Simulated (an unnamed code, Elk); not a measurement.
# Core-level binding energy of Cd in CaCd

```
CELL_PARAMETERS angstrom
0.00000 3.80926 3.80926
3.80926 0.00000 3.80926
3.80926 3.80926 0.00000
ATOMIC_POSITIONS crystal
Ca 0.00000 0.00000 0.00000
Ca 0.50000 0.50000 0.50000
Cd 0.25000 0.25000 0.25000
Cd 0.75000 0.75000 0.75000
```

The cell is Materials Project entry mp-1073, used as a structure alone.

Level of theory: DFT with PBE, scalar-relativistic, in Elk 11.2.3 (with local patches); a Γ-centred 6×6×6 k mesh, Fermi–Dirac smearing of 0.082 eV, R·Kmax = 7, lmax = 8, sphere radii Ca 2.64, Cd 2.86 bohr, no spin polarisation. all-electron APW+lo with Dirac cores.

Elk's basis wasn't converged run by run.

Part or all of an electron is taken from a core state of atom 3 (Cd) and put into the lowest empty bands, so the cell stays neutral. The hole repeats at 5.4 Å and is shared by both spins, which makes its energy higher than that of a spin-polarised hole, most of all for deep s shells.

```tsv
hole	ground-state level below the Fermi level (eV)	ΔE per electron (eV)	level below the new Fermi level (eV)	valence charge drawn into the sphere (e)
0.50 in 3d5/2	387.41	394.50	401.90	0.359
1.00 in 3d5/2	387.41	401.88	416.83	?
```

Q: Fill in "valence charge drawn into the sphere (e)" for the row "1.00 in 3d5/2".

A: 0.734.

Q: Which two entries should agree by Slater's transition-state argument, and do they?

A: The level at half a hole and the energy of the whole hole: 401.90 against 401.88 eV, a difference of 0.03 eV. The whole hole costs 14.5 eV more than the depth of the ground-state level.

Q: What does the unnamed code give on PAW files with a hole dataset, in the same cell and mesh (cutoff 420 eV, files made under PBE, valence without spin)?

A: 3d 404.01 eV. For p, d and f shells these are weighted means of the spin–orbit lines, which lie above the line of higher j. The two programs treat the hole's spin and the core's relativity in different ways, so their absolute values needn't agree.

The f density of states in the atom's sphere (states/eV, from each run's Fermi level), which dipole absorption from the hole's shell reaches:

| E (eV) | ground state | whole hole |
| --- | --- | --- |
| -1.0 | 0.001 | 0.001 |
| -0.5 | 0.002 | 0.002 |
| 0.0 | 0.002 | 0.002 |
| 0.5 | 0.002 | 0.001 |
| 1.0 | 0.003 | 0.004 |
| 1.5 | 0.006 | 0.007 |
| 2.0 | 0.019 | 0.023 |
| 2.5 | 0.025 | 0.027 |
| 3.0 | 0.016 | 0.015 |
| 3.5 | 0.011 | 0.012 |
| 4.0 | 0.009 | 0.010 |
| 4.5 | 0.005 | 0.006 |
| 5.0 | 0.006 | 0.006 |
| 5.5 | 0.004 | 0.005 |
| 6.0 | 0.005 | 0.005 |
| 6.5 | 0.005 | 0.007 |
| 7.0 | 0.011 | 0.016 |
| 7.5 | 0.023 | 0.025 |
| 8.0 | 0.015 | 0.020 |
| 8.5 | 0.020 | 0.026 |
| 9.0 | 0.026 | 0.033 |
| 9.5 | 0.041 | 0.044 |

Wall time of the runs with 4 atoms in the input: unnamed code, 9.3 s. They ran on one thread of Arm Neoverse V1. The hosts were shared with other jobs. The unnamed code was a development build.
